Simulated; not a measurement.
The system is LuSi2Rh2.

```
Lu Rh Si
1.0
    -2.00250    2.00250    4.91500
     2.00250   -2.00250    4.91500
     2.00250    2.00250   -4.91500
Lu Rh Si
1 2 2
Direct
  0.00000 0.00000 0.00000
  0.25000 0.75000 0.50000
  0.75000 0.25000 0.50000
  0.63800 0.63800 0.00000
  0.36200 0.36200 0.00000
```

```yaml
Program: an electronic-structure code
Task: relaxation of cell and atoms
Functional: PBEsol
Potentials_or_basis: built-in PAW
Cutoff: "420 eV (not typed: the program's choice for these potentials)"
k_mesh: 9 × 9 × 9
Occupations: fermi-dirac, width 0.05 eV
Spin: no spin polarisation
```

At the start: volume 15.77 Å³/atom.

Q: Where does the relaxation end?

A: It ends after 7 steps and the volume is 15.60 Å³/atom (-1.1 %); space group I4/mmm (No. 139, to 0.05 Å).

Step by step:
| step | energy change (eV) | largest force (eV/Å) | volume (Å³) |
| --- | --- | --- | --- |
| 1 | 0.0000 | 3.1918 | 78.84 |
| 2 | -0.5516 | 0.0221 | 75.72 |
| 3 | -0.5641 | 0.0888 | 79.88 |
| 4 | -0.5891 | 0.0006 | 78.10 |
| 5 | -0.5893 | 0.0102 | 77.99 |
| 6 | -0.5893 | 0.0006 | 78.00 |
| 7 | -0.5889 | 0.0005 | 78.00 |

Final structure:
```cif
data_structure
_symmetry_space_group_name_H-M 'P 1'
_symmetry_Int_Tables_number 1
_cell_length_a 5.6641
_cell_length_b 5.6641
_cell_length_c 5.6641
_cell_angle_alpha 138.817
_cell_angle_beta 138.817
_cell_angle_gamma 59.655
_cell_volume 78.00
loop_
_atom_site_label
_atom_site_type_symbol
_atom_site_fract_x
_atom_site_fract_y
_atom_site_fract_z
_atom_site_occupancy
Lu1 Lu 0.00000 0.00000 0.00000 1
Rh1 Rh 0.25000 0.75000 0.50000 1
Rh2 Rh 0.75000 0.25000 0.50000 1
Si1 Si 0.62029 0.62029 0.00000 1
Si2 Si 0.37971 0.37971 0.00000 1
```

Caveat: the plane-wave basis is chosen anew once the cell has moved, so the energies of steps on either side of that aren't comparable; the PAW data sets come from PBE, with cores solved anew for the run's functional, which leaves a small shift of forces and pressure.

The PBEsol cell relaxation behind this (5 atoms in its input) took 78 s of wall time on 2 threads of AMD EPYC 7R43 (Zen 3), with a peak memory of 0.57 GiB. The command was `dft run input.yaml --threads 2 --pin off --max-ram 5632MiB --backend cpu --events-out ev --progress --plain --runs-dir out`. The host was shared, and the program was a development build.
